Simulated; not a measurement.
# HC: varying the input, part 2 of 2

The task: vary one input for HC at random, run each variation, and where one fails, undo its changes one group at a time.

DFT PBE, scalar-relativistic, plane waves, PAW for the reference; the trials change it, as their inputs show.

These settings were drawn at random to show what each does; none of the numbers is a converged property of the crystal.

The input of step 2, to which the differences refer:

```yaml
crystal:
  lattice:
    - [2.5281676507, 0.0, 0.0]
    - [-1.2640838253, 2.1894574105, 0.0]
    - [0.0, 0.0, 4.8734453]
  atoms:
    - { symbol: H, position: [0.33333333, 0.66666667, 0.77382808] }
    - { symbol: H, position: [0.66666667, 0.33333333, 0.22617192] }
    - { symbol: C, position: [0.33333333, 0.66666667, 0.54708427] }
    - { symbol: C, position: [0.66666667, 0.33333333, 0.45291573] }
basis:
  ecutwfc: 420
kpoints:
  mp_grid: { grid: [12, 12, 6] }
hamiltonian:
  xc: pbe
scf:
  occupations: { method: gaussian, width: 0.1 }
output:
  forces: true
  stress: true
  eigenvalues: true
```

## (5) Trial 2

Input file input.yaml:

```yaml
crystal:
  lattice:
    - [2.5281676507, 0.0, 0.0]
    - [-1.2640838253, 2.1894574105, 0.0]
    - [0.0, 0.0, 4.8734453]
  atoms:
    - { symbol: H, position: [0.3333333333, 0.6666666667, 0.77382808] }
    - { symbol: H, position: [0.6666666667, 0.3333333333, 0.22617192] }
    - { symbol: C, position: [0.3333333333, 0.6666666667, 0.54708427] }
    - { symbol: C, position: [0.6666666667, 0.3333333333, 0.45291573] }
basis:
  ecutwfc: "28 Ry"
kpoints:
  mp_grid: { grid: [4, 11, 4] }
hamiltonian:
  xc: pbe
scf:
  occupations: { method: gaussian, width: 0.1 }
  n_extra_bands: 30
output:
  forces: true
  stress: true
  eigenvalues: true
```

Command:

```bash
$ dft run input.yaml --threads 1 --pin off --max-ram 1331MiB --backend cpu --events-out ev --progress --plain --runs-dir out
```

What it wrote:

```text
Warning: basis.ecutwfc = 380.959407443832 eV is below the records' recommended 420 eV, and the density's cutoff is lower with it unless basis.ecutrho_ratio is high enough to keep the records' density cutoff: compare with a run at a higher cutoff
Warning: crystal.symmetry: narrowed to the stabiliser of the k-point mesh — unitary ops 12 → 2; excluded 10 operations that carry a point of the 4×11×4 mesh (shift [0, 0, 0]) off the mesh (the run samples exactly the mesh kpoints.mp_grid names, as under crystal.symmetry.detect: false, and its converged state has the mesh's symmetry, not the crystal's; ε∞, the Born charges and the force constants of a linear response (`dielectric:` by the response, `phonons.method: dfpt`) are averaged over those of the crystal's operations that the state keeps within a tolerance, where `mesh_tensors`, `unaveraged_element` or `gamma_mean_max_change_ev_ang2` stands beside them; a row that `dielectric.field_direction` solves alone is averaged likewise, with nothing beside; a Γ-centred mesh of equal divisions is mapped onto itself by every operation and keeps the whole group, as does a half-shifted one under kpoints.further_shifts: images)
Warning: RAYON_NUM_THREADS=1 ignored (pool sized by the plan → 1); use --threads N
scf.n_extra_bands = 30 over 5 filled bands (N_el = 10.0): the run solves 35 bands
Engine: dft, x86_64-unknown-linux-gnu
Pseudopotentials: kind: paw
Pseudopotential: H, paw, valence charge 1, recommended cutoff 420 eV (normal), H.paw
Pseudopotential: C, paw, valence charge 4, recommended cutoff 420 eV (normal), C.paw
Functional definition: PBE
  parameter kappa = 0.804
  parameter beta = 0.06672455060314922
  exchange = pbe_x(kappa = kappa, mu = beta*pi^2/3)
  correlation = pbe_c(beta = beta)
Crystal: 4 atoms, lattice volume = 26.976 Å³
Basis set: ecut = 380.959407443832 eV, 441 PW (Γ), exchange–correlation on 36×36×64 points (8 copies of the dense FFT grid, shifted against one another)
Bands: 35, of which v1, the nominal top of the filled ones, is band 5 counted from 1 (4 counted from 0)
Symmetry: 2 space group operations
k-points: 90 of 176
Non-local potential: H, projectors of the file, l = 0: 2, l = 1: 1
Non-local potential: C, projectors of the file, l = 0: 2, l = 1: 2, l = 2: 1
PAW form: soft (Blöchl's): semilocal exchange-correlation on the pseudo side does not see the compensation charge
PAW one-centre angular grid: H, 110 points (default); XC on 64 Gauss nodes
PAW one-centre angular grid: C, 110 points (default); XC on 64 Gauss nodes
Initial density: superposition of atomic densities (neutral atoms: chi_scale 0, normalization atom), corrected by the library's trained network
Initial wavefunctions: pseudopotential atomic-orbital guess
Functional: x = pbe(κ = 0.804, μ = 0.2195149727645171), c = pbe(β = 0.06672455060314922)
SCF iter   1: F=—  HF=-533.978057 eV  |F-HF|=—  |Δ(HF+E_count)|=         —  Δρ=4.20e-3  dr2=7.55e-3  ethr=1.77e-3  ⟨swp⟩=4.8  Hψ=11194  notcnv=0  defer=1711
preconditioner: auto → none  [insulator: Δε(μ)=3.455 eV  Ē_g=39.537 eV  σ=0.100 eV  W_gap=1.00  n_scr=2 (ndim 8)  ℏωp=22.6 eV  f_vac=0.017  D(μ)=0.00/eV (n_scr^D=0)  ε∞_Penn≈1.3]
SCF iter   2: F=—  HF=-533.979239 eV  |F-HF|=—  |Δ(HF+E_count)|=   1.18e-3  Δρ=2.80e-3  dr2=1.04e-3  ethr=7.55e-5  ⟨swp⟩=1.0  Hψ=3871  notcnv=0  defer=1893
SCF iter   3: F=—  HF=-533.980425 eV  |F-HF|=—  |Δ(HF+E_count)|=   1.19e-3  Δρ=9.38e-4  dr2=1.66e-4  ethr=1.04e-5  ⟨swp⟩=2.1  Hψ=1286  notcnv=0  defer=1893
SCF iter   4: F=—  HF=-533.980725 eV  |F-HF|=—  |Δ(HF+E_count)|=   3.00e-4  Δρ=7.44e-5  dr2=6.58e-7  ethr=1.66e-6  ⟨swp⟩=2.1  Hψ=1360  notcnv=0  defer=1893
SCF iter   5: F=—  HF=-533.980730 eV  |F-HF|=—  |Δ(HF+E_count)|=   5.25e-6  Δρ=1.04e-5  dr2=2.62e-8  ethr=6.58e-9  ⟨swp⟩=2.3  Hψ=1511  notcnv=0  defer=1893
SCF iter   6: F=-533.980730 eV  HF=-533.980730 eV  |F-HF|=1.04e-10  |Δ(HF+E_count)|=   5.26e-9  Δρ=2.19e-6  dr2=6.92e-10  ethr=2.62e-10  ⟨swp⟩=8.6  Hψ=19185  notcnv=0
SCF 1 converged in 6 iterations: F = -533.980730 eV  dr2 = 6.92e-10
SCF converged after 6 iterations
Free energy (F): -533.980730 eV
Harris-Foulkes:  -533.980730 eV  (|F-HF|=1.04e-10)
Internal energy: -533.980730 eV  (E = F + TS)
E sigma→0 (E₀):  -533.980730 eV
Fermi energy:    5.098381 eV
--- Per-component energies (eV) ---
  E_band       = -36.318514
  E_kinetic    = 212.491712
  E_local      = -497.820663  (includes V_loc(G=0)·N_el)
  E_nonlocal   = 56.827743
  E_hartree    = 175.555925
  E_xc         = -115.437640
  E_vxc        = -144.058810  (∫ρ·V_xc dr)
  E_paw        = -199.683842  (= ΣΔE_a)
  E_vpaw       = -14.865938  (= ΣTr[D̂ρ^β])
  E_aug_tail   = -0.003862  (compensation charges beyond the density's cutoff)
  E_ewald      = -165.910103
  E_smearing   = -0.000000  (= −TS)
  E_closure    = 0.000000  (closes the sum)
  Σ components = -533.980730   (vs F -533.980730, Δ=0.00e0)
--- Forces (eV/Å), atoms counted from 1 ---
  atom   1  H      0.00002652     0.00522261     0.13956193
  atom   2  H     -0.00002652    -0.00522261    -0.13956193
  atom   3  C      0.00007482    -0.03318451    -0.14038411
  atom   4  C     -0.00007482     0.03318451     0.14038411
  max |Σ_I F_I| component: 0.00e0 eV/Å
--- Stress (GPa, compression-positive) ---
        2.768645       0.000917       0.000922
        0.000917       2.300902      -0.007397
        0.000922      -0.007402       2.783790
  P = ⅓ Tr σ = 2.6178 GPa (26.178 kbar)
--- Band table (eV; the first three rows and the last of 90) ---
  k-point 0: bands = ["-14.2154", "-6.1989", "-0.3459", "3.3954", "3.3959", "10.4235", "12.4056", "12.4125", "12.4147", "16.1874", "24.2703", "24.7769", "25.2502", "28.6513", "28.6532", "31.8398", "31.8399", "32.2810", "33.9871", "33.9879", "34.5914", "34.5916", "36.2645", "38.2246", "42.8781", "44.7870", "44.7877", "45.6865", "48.2456", "48.2464", "51.2765", "51.2769", "51.2900", "51.2902", "52.4399"]
  k-point 1: bands = ["-14.1942", "-6.4586", "0.4494", "3.3949", "3.3955", "8.3821", "12.4117", "12.4139", "13.6013", "16.4635", "24.2846", "24.7463", "26.3148", "28.2715", "28.2732", "31.0853", "31.6191", "31.6192", "34.3200", "34.3208", "36.5896", "36.5899", "36.9171", "38.6326", "41.1188", "41.8318", "41.8324", "45.4604", "45.4606", "47.0317", "48.2860", "52.1154", "52.1161", "54.2280", "56.6794"]
  k-point 2: bands = ["-14.1725", "-6.6884", "1.4254", "3.3954", "3.3960", "6.7952", "12.4127", "12.4149", "14.0933", "16.7530", "24.3806", "24.8514", "27.6606", "27.9838", "27.9854", "29.7609", "31.2385", "31.2386", "36.7495", "36.7505", "36.9331", "36.9342", "37.1879", "37.9955", "40.8891", "40.8894", "41.7420", "41.7422", "42.9792", "43.0026", "49.6320", "53.9235", "53.9277", "53.9286", "61.4366"]
  k-point 89: bands = ["-9.3507", "-7.3193", "-2.4424", "0.0276", "0.1625", "10.3739", "11.7135", "12.8836", "15.1387", "17.1846", "18.2884", "21.2247", "23.9190", "26.5564", "27.4458", "27.7261", "29.4026", "30.5387", "32.7781", "34.9753", "37.4750", "40.7915", "42.5805", "44.4009", "47.4492", "48.7979", "49.6174", "50.9633", "53.4023", "53.6074", "55.6054", "56.4520", "57.2133", "57.5963", "58.5958"]
```

It took 1.8 s on 1 thread of an x86-64 CPU, shared host; peak memory 0.4 GiB.

The run converges in 6 SCF iterations on 90 irreducible k-points: energy 11.6 meV per atom above the reference, pressure 2.62 GPa, largest force 0.144 eV/Å, gap between the k-points 3.40 eV. It warns that the cutoff lies under the recommended one; that the mesh lowers the symmetry.

## (6) Trial 3

Input file input.yaml:

```yaml
crystal:
  lattice:
    - [2.5281676507, 0.0, 0.0]
    - [-1.2640838253, 2.1894574105, 0.0]
    - [0.0, 0.0, 4.8734453]
  atoms:
    - { symbol: H, position: [0.3333333333, 0.6666666667, 0.77382808] }
    - { symbol: H, position: [0.6666666667, 0.3333333333, 0.22617192] }
    - { symbol: C, position: [0.3333333333, 0.6666666667, 0.54708427] }
    - { symbol: C, position: [0.6666666667, 0.3333333333, 0.45291573] }
basis:
  ecutwfc: 670
  ecutrho_ratio: 2
kpoints:
  mp_grid: { grid: [12, 12, 6] }
hamiltonian:
  xc: pbe
scf:
  occupations: { method: gaussian, width: 0.1 }
  max_iter: 80
  convergence: { dr2_threshold: "1e-11 eV" }
output:
  forces: true
  stress: true
  eigenvalues: true
temperature: 300
```

Command:

```bash
$ dft run input.yaml --threads 1 --pin off --max-ram 1331MiB --backend cpu --events-out ev --progress --plain --runs-dir out
```

What it wrote:

```text
Error: YAML parse error: error: line 26 column 1: unknown field `temperature`, expected one of crystal, accuracy, basis, kpoints, hamiltonian, magnetization, projection, total_charge, correlation, batch, efield, external_charges, scf, relax, neb, saddle, md, ramp, phonons, dielectric, real_time, elastic, magnetic_configurations, gw, evaluate, workflow, output, checkpoint, execution
  --> <input>:26:1
   |
24 |   stress: true
25 |   eigenvalues: true
26 | temperature: 300
   | ^ unknown field `temperature`, expected one of crystal, accuracy, basis, kpoints, hamiltonian, magnetization, projection, total_charge, correlation, batch, efield, external_charges, scf, relax, neb, saddle, md, ramp, phonons, dielectric, real_time, elastic, magnetic_configurations, gw, evaluate, workflow, output, checkpoint, execution
```

Run time: 0.02 s. Hardware: 1 thread, shared host; peak memory 0.05 GiB.

The program refuses the input.

## (7) Trial 3, without the unknown key

Changes to input.yaml since step 6:

```diff
@@ -25,2 +25 @@
   eigenvalues: true
-temperature: 300
```

Command:

```bash
$ dft run input.yaml --threads 1 --pin off --max-ram 1331MiB --backend cpu --events-out ev --progress --plain --runs-dir out
```

What it wrote (excerpt; [...] marks lines left out):

```text
Warning: basis.ecutrho_ratio = 2 (ecutrho = 1340 eV) is below the records' recommended 1680 eV
settings of this run that can trade accuracy for cost: basis.ecutrho_ratio < 4. Do not mix this run's numbers with those of runs without the same settings; the input reference describes each key
Warning: RAYON_NUM_THREADS=1 ignored (pool sized by the plan → 1); use --threads N
[...]
Pseudopotentials: kind: paw
Pseudopotential: H, paw, valence charge 1, recommended cutoff 420 eV (normal), H.paw
Pseudopotential: C, paw, valence charge 4, recommended cutoff 420 eV (normal), C.paw
Functional definition: PBE
[...]
Crystal: 4 atoms, lattice volume = 26.976 Å³
Basis set: ecut = 670 eV, 1089 PW (Γ), exchange–correlation on 36×36×72 points (8 copies of the dense FFT grid, shifted against one another)
Bands: 9, of which v1, the nominal top of the filled ones, is band 5 counted from 1 (4 counted from 0)
Symmetry: 12 space group operations
[...]
SCF converged after 7 iterations
Free energy (F): -534.039108 eV
[...]
E sigma→0 (E₀):  -534.039108 eV
Fermi energy:    5.091525 eV
[...]
--- Forces (eV/Å), atoms counted from 1 ---
  atom   1  H      0.00000000     0.00000000     0.11859539
  atom   2  H     -0.00000000    -0.00000000    -0.11859539
  atom   3  C     -0.00000000     0.00000000    -0.07600296
  atom   4  C      0.00000000    -0.00000000     0.07600296
[...]
--- Stress (GPa, compression-positive) ---
        2.617774      -0.000000       0.000000
       -0.000000       2.617774      -0.000000
        0.000000      -0.000000       2.596675
  P = ⅓ Tr σ = 2.6107 GPa (26.107 kbar)
--- Band table (eV; the first three rows and the last of 100) ---
  k-point 0: bands = ["-14.2161", "-6.2012", "-0.3473", "3.3851", "3.3851", "10.4179", "12.4006", "12.4020", "12.4020"]
[...]
settings of this run that can trade accuracy for cost: basis.ecutrho_ratio < 4. Do not mix this run's numbers with those of runs without the same settings; the input reference describes each key
```

Run time: 2.7 s. Hardware: 1 thread of an x86-64 CPU, shared host; peak memory 0.43 GiB.

The run converges in 7 SCF iterations on 100 irreducible k-points: energy 3.04 meV per atom below the reference, pressure 2.61 GPa, largest force 0.119 eV/Å, gap between the k-points 3.40 eV. It warns that the density cutoff lies under the recommended one.

## (8) Trial 4

Input file input.yaml:

```yaml
crystal:
  lattice:
    - [2.5281676507, 0.0, 0.0]
    - [-1.2640838253, 2.1894574105, 0.0]
    - [0.0, 0.0, 4.8734453]
  atoms:
    - { symbol: H, position: [0.3333333333, 0.6666666667, 0.77382808] }
    - { symbol: H, position: [0.6666666667, 0.3333333333, 0.22617192] }
    - { symbol: C, position: [0.3333333333, 0.6666666667, 0.54708427] }
    - { symbol: C, position: [0.6666666667, 0.3333333333, 0.45291573] }
basis:
  ecutwfc: "17 Ry"
kpoints:
  mp_grid: { grid: [12, 12, 6] }
hamiltonian:
  xc: pbe
scf:
  occupations: { method: gaussian, width: 0.1 }
  eigensolver: { kind: davidson, full_accuracy: true }
  convergence: { dr2_threshold: "1e-9 eV" }
  max_iter: 81
output:
  forces: true
  stress: true
  eigenvalues: true
accuracy: medium
```

Command:

```bash
$ dft run input.yaml --threads 1 --pin off --max-ram 1331MiB --backend cpu --events-out ev --progress --plain --runs-dir out
```

What it wrote (excerpt; [...] marks lines left out):

```text
Warning: basis.ecutwfc = 231.296783090898 eV is below the records' recommended 420 eV, and the density's cutoff is lower with it unless basis.ecutrho_ratio is high enough to keep the records' density cutoff: compare with a run at a higher cutoff
Warning: output.stress: scf.convergence.dr2_threshold = 1e-9 eV is looser than the 4e-10 eV advised for a printed stress (1e-10 eV for each atom of the cell: 4). What an SCF threshold leaves in a stress goes as its square root, and in the free energy as the threshold itself, and one [...]
Warning: RAYON_NUM_THREADS=1 ignored (pool sized by the plan → 1); use --threads N
[...]
Pseudopotentials: kind: paw
Pseudopotential: H, paw, valence charge 1, recommended cutoff 420 eV (normal), H.paw
Pseudopotential: C, paw, valence charge 4, recommended cutoff 420 eV (normal), C.paw
Functional definition: PBE
[...]
Crystal: 4 atoms, lattice volume = 26.976 Å³
Basis set: ecut = 231.296783090898 eV, 223 PW (Γ), exchange–correlation on 30×30×50 points (8 copies of the dense FFT grid, shifted against one another)
Bands: 9, of which v1, the nominal top of the filled ones, is band 5 counted from 1 (4 counted from 0)
Symmetry: 12 space group operations
Space group: P-3m1 (ITA 164), of the structure as read, at distance tolerance 3.0e-5 Å
k-points: 100 of 864
[...]
SCF iter   1: F=—  HF=-532.301822 eV  |F-HF|=—  |Δ(HF+E_count)|=         —  Δρ=2.81e-2  dr2=5.72e-2  ethr=1.00e-12  ⟨swp⟩=19.3  Hψ=11872  notcnv=106  reapply=11
[...]
SCF iter   7: F=-532.314988 eV  HF=-532.314988 eV  |F-HF|=3.01e-11  |Δ(HF+E_count)|=   1.08e-8  Δρ=2.65e-7  dr2=1.54e-11  ethr=1.00e-12  ⟨swp⟩=4.1  Hψ=2092  notcnv=0
[...]
SCF converged after 7 iterations
Free energy (F): -532.314988 eV
[...]
E sigma→0 (E₀):  -532.314988 eV
Fermi energy:    5.223507 eV
[...]
--- Forces (eV/Å), atoms counted from 1 ---
  atom   1  H      0.00000000     0.00000000     0.30628858
  atom   2  H     -0.00000000    -0.00000000    -0.30628858
  atom   3  C     -0.00000000     0.00000000     0.47642247
  atom   4  C      0.00000000    -0.00000000    -0.47642247
[...]
--- Stress (GPa, compression-positive) ---
       14.334103      -0.000000       0.000000
       -0.000000      14.334103      -0.000000
        0.000000      -0.000000       6.463896
  P = ⅓ Tr σ = 11.7107 GPa (117.107 kbar)
--- Band table (eV; the first three rows and the last of 100) ---
  k-point 0: bands = ["-14.3807", "-6.1668", "-0.2694", "3.4671", "3.4671", "10.6099", "12.4518", "12.6223", "12.6223"]
[...]
```

Wall time 1.4 s (1 thread of an x86-64 CPU, shared host); peak memory 0.35 GiB.

The run converges in 7 SCF iterations on 100 irreducible k-points: energy 428 meV per atom above the reference, pressure 11.71 GPa, largest force 0.476 eV/Å, gap between the k-points 3.24 eV. It warns that the cutoff lies under the recommended one; that the typed SCF threshold is loose for the stress.

## (9) Trial 5

Input file input.yaml:

```yaml
crystal:
  lattice:
    - [2.5281676507, 0.0, 0.0]
    - [-1.2640838253, 2.1894574105, 0.0]
    - [0.0, 0.0, 4.8734453]
  atoms:
    - { symbol: H, position: [0.3333333333, 0.6666666667, 0.77382808] }
    - { symbol: H, position: [0.6666666667, 0.3333333333, 0.22617192] }
    - { symbol: C, position: [0.3333333333, 0.6666666667, 0.54708427] }
    - { symbol: C, position: [0.6666666667, 0.3333333333, 0.45291573] }
basis:
  ecutwfc: 420
kpoints:
  mp_grid: { grid: [12, 12, 6] }
hamiltonian:
  xc: pbesol
scf:
  occupations: { method: gaussian, width: 0.1 }
  n_extra_bands: 3
  max_iter: 80
  convergence: { dr2_threshold: "1e-7 eV" }
output:
  forces: true
  stress: true
  eigenvalues: true
relax:
  adjacent_minimum: "off"
  f_tol: 0.03
  max_steps: 5
```

Command:

```bash
$ dft run input.yaml --threads 1 --pin off --max-ram 1331MiB --backend cpu --events-out ev --progress --plain --runs-dir out
```

What it wrote (excerpt; [...] marks lines left out):

```text
Warning: output.stress: scf.convergence.dr2_threshold = 1e-7 eV (the SCF's general default) is looser than the 4e-10 eV advised for a printed stress (1e-10 eV for each atom of the cell: 4). What an SCF threshold leaves in a stress goes as its square root, and in the free energy as the [...]
Warning: RAYON_NUM_THREADS=1 ignored (pool sized by the plan → 1); use --threads N
[...]
scf.n_extra_bands = 3 over 5 filled bands (N_el = 10.0): the run solves 8 bands
[...]
Pseudopotentials: kind: paw
Pseudopotential: H, paw, valence charge 1, recommended cutoff 420 eV (normal), H.paw
Pseudopotential: C, paw, valence charge 4, recommended cutoff 420 eV (normal), C.paw
Functional definition: PBEsol
[...]
Crystal: 4 atoms, lattice volume = 26.976 Å³
Basis set: ecut = 420 eV, 527 PW (Γ), exchange–correlation on 36×36×72 points (8 copies of the dense FFT grid, shifted against one another)
Bands: 8, of which v1, the nominal top of the filled ones, is band 5 counted from 1 (4 counted from 0)
Symmetry: 12 space group operations
[...]
Fermi energy:    4.935520 eV
[...]
--- Forces (eV/Å), atoms counted from 1 ---
  atom   1  H      0.00000000    -0.00000000     0.00263741
  atom   2  H      0.00000000     0.00000000    -0.00263741
  atom   3  C     -0.00000000     0.00000000    -0.00127340
  atom   4  C      0.00000000    -0.00000000     0.00127340
[...]
--- Stress (GPa, compression-positive) ---
       -1.095829      -0.000000       0.000000
       -0.000000      -1.095829      -0.000000
        0.000000      -0.000000       0.067593
  P = ⅓ Tr σ = -0.7080 GPa (-7.080 kbar)
--- Band table (eV; the first three rows and the last of 100) ---
  k-point 0: bands = ["-14.2597", "-6.1941", "-0.3852", "3.3193", "3.3193", "10.3315", "12.3091", "12.3173"]
[...]
--- Relaxed structure (3 steps of the walk, 3 accepted, 0 SCFs on fresh bases) ---
  F+E_penalty+E_count = -525.19511479 eV   max|allowed force component| = 2.637e-3 eV/Å
  atoms:
    - { symbol: H, position: [0.33333333333333337, 0.6666666666666666, 0.7754818988628552] }
    - { symbol: H, position: [0.6666666666666667, 0.33333333333333337, 0.22451810113714515] }
    - { symbol: C, position: [0.33333333333333337, 0.6666666666666666, 0.5466078505450621] }
    - { symbol: C, position: [0.6666666666666667, 0.33333333333333337, 0.4533921494549382] }
```

Run time: 3.2 s. Hardware: 1 thread of an x86-64 CPU, shared host; peak memory 0.4 GiB.

The steps of the relaxation:

```
step  E - E(step 1) (eV/cell)  largest force component (eV/Å)
   1                   0.0000                          0.3654
   2                  -0.0027                          0.1471
   3                  -0.0032                          0.0026
```

Step 1 is the start.

The relaxation ends after 3 steps and 15 SCF iterations, 0.79 meV per atom under its start, at 6.74 Å³/atom: pressure -0.71 GPa, largest force 0.003 eV/Å, gap between the k-points 3.22 eV. It warns that the typed SCF threshold is loose for the stress.

## (10) Summary of the trials

This closing draws on all 2 parts.

| trial | keys drawn | first outcome | set back | last run, energy against the reference (per atom) | its CPU time |
| --- | --- | --- | --- | --- | --- |
| 1 | the density cutoff, the task, the functional | not converged | the task | n/a | 1.2 s |
| 2 | the band count, the wavefunction cutoff, the k-points | converged | none | 11.6 meV | 1.8 s |
| 3 | the wavefunction cutoff, the SCF limits, the density cutoff, an unknown key | refused | an unknown key | -3.04 meV | 2.7 s |
| 4 | the wavefunction cutoff, the SCF limits, the solver, the grid and accuracy keys | converged | none | 428 meV | 1.4 s |
| 5 | the band count, the SCF limits, the task, the functional | converged | none | n/a | 3.2 s |

Of the 5 drawn inputs in this table 3 converged at once. Energies (at zero smearing) are compared only where functional, U, dispersion, potentials, charge, fields and number of atoms are the reference's. These settings were drawn at random to show what each does; none of the numbers is a converged property of the crystal.
